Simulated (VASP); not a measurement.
**CuO under changes of volume**

One of the cells (11.274 Å³/atom); the others are scaled copies at fixed shape and fractional positions:

```xyz
4
Lattice="2.0042 -2.1678 0.0000 2.0042 2.1678 0.0000 0.0000 0.0000 5.1901" Properties=species:S:1:pos:R:3 pbc="T T T"
Cu    1.0021   -1.0839    0.0000
Cu    1.0021    1.0839    2.5950
O     2.0042    0.0000    1.2975
O     2.0042    0.0000    3.8926
```

Measurements of this composition are mostly on another form, of space group No. 15.

- Program: VASP 6.6.1
- Functional: PBEsol
- Potentials or basis: VASP PAW PBE potentials, release 64 (Cu, O)
- Cutoff: 520 eV
- k mesh: 9 × 9 × 5
- Occupations: fermi-dirac, width 0.05 eV
- Spin: no spin polarisation

```tsv
volume (Å³/atom)	energy over the lowest point (meV/atom)	pressure (GPa)
10.390	4.76	5.2
10.611	0.00	1.3
10.832	0.41	-2.2
11.274	?	?
11.496	27.20	-10.6
11.717	43.15	-12.8
```

Problem. What does the run at 11.274 Å³/atom give?

Solution. Energy over the lowest point 14.49 meV/atom; pressure -8.2 GPa.

Worked out: A Birch-Murnaghan fit of order 3 (a polynomial in V^(-2/3)) to the other rows has its minimum at 10.70 Å³/atom with B0 = V·E''(V) = 172 GPa and B' = 4.6 at fixed shape and positions, which overstates the stiffness. It gives 14.44 meV/atom at 11.274 Å³/atom, against the run's 14.49, and -dE/dV = -7.9 GPa, against -8.2.

Energies are extrapolated to zero smearing.

Caveats: the PAW data sets were made with another functional, which shifts forces and pressure a little; the run has no spin polarisation.

Time and hardware: 6 timed runs behind this (PBEsol equation of state; inputs of 4 atoms) needed 29 to 34 s of wall time each (median 33 s), on one MPI rank of Intel Xeon 6975P-C (Granite Rapids). Launch command: `mpirun -np 1 vasp_std > vasp.out`. The hosts were shared with other jobs.
